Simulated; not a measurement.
In2SbAs:

```xyz
4
Lattice="2.2698 1.3105 7.4014 -2.2698 1.3105 7.4014 0.0000 -2.6210 7.4014" Properties=species:S:1:pos:R:3 pbc="T T T"
Sb    0.0000    0.0000   13.8707
In    0.0000    0.0000   10.9940
In    0.0000    0.0000    0.1090
As    0.0000    0.0000    2.7814
```

The cell comes from a database or a generator and needn't be the stable form of this composition.

Base run:

```yaml
Program: an electronic-structure code
Functional: LDA
Potentials_or_basis: all-electron LAPW, scalar-relativistic
Cutoff: 247 eV
Density_cutoff: 988 eV
Basis_error_allowed: 0.002 eV/atom
k_mesh: 7 × 7 × 7
Occupations: fermi-dirac, width 0.05 eV
Spin: no spin polarisation
```

Its results: pressure -3.5 GPa; largest force 0.035 eV/Å.

Problem. The run is repeated on the same cell with these changes: functional from LDA to r2SCAN. What comes out?

Solution. Pressure -1.7 GPa; largest force 0.045 eV/Å.

Not every run made on this cell is shown here.

Wall-clock times with 4 atoms in the input: LDA band structure, 1.7 min; r2SCAN band structure, 1.9 min. They ran on 2 threads of AMD EPYC 7R43 (Zen 3). The times give a sense of scale, and aren't a controlled comparison. The hosts were shared, so the times are rough. The program was a development build.
